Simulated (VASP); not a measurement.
The system is KCdF3.

```xyz
5
Lattice="4.3821 0.0000 0.0000 0.0000 4.3821 0.0000 0.0000 0.0000 4.3821" Properties=species:S:1:pos:R:3 pbc="T T T"
K     0.0000    0.0000    0.0000
Cd    2.1910    2.1910    2.1910
F     0.0000    2.1910    2.1910
F     2.1910    0.0000    2.1910
F     2.1910    2.1910    0.0000
```

The cell comes from a database or a generator and needn't be the stable form of this composition.

Base run:

* Program: VASP 6.6.1
* Functional: BLYP
* Potentials or basis: VASP PAW PBE potentials, release 64 (K_sv, Cd, F)
* Cutoff: 520 eV
* k mesh: 4 × 4 × 4
* Occupations: gaussian, width 0.01 eV
* Spin: no spin polarisation

Its results: band gap on the k mesh 3.13 eV, indirect (least direct gap 4.92 eV); pressure 5.6 GPa.

Task: The run is repeated on the same cell with these changes: functional from BLYP to RPBE; further incar settings from ALGO = Normal; EDIFF = 1e-07; NBANDS = 29 to ALGO = Fast; EDIFF = 1e-07; NBANDS = 29. What comes out?

Result: Band gap on the k mesh 3.31 eV, indirect (least direct gap 5.06 eV); pressure 7.1 GPa.

Caveats: the PAW data sets were made with another functional, which shifts forces and pressure a little.

A k mesh can miss the band edges.

Wall times with 5 atoms in the input: RPBE single point, 51 s; BLYP single point, 58 s. They ran on one MPI rank of Intel Xeon Platinum 8488C (Sapphire Rapids). Launch command: `mpirun -np 1 vasp_std > vasp.out`. This isn't a like-for-like benchmark. The hosts were shared with other jobs, which can slow a run.
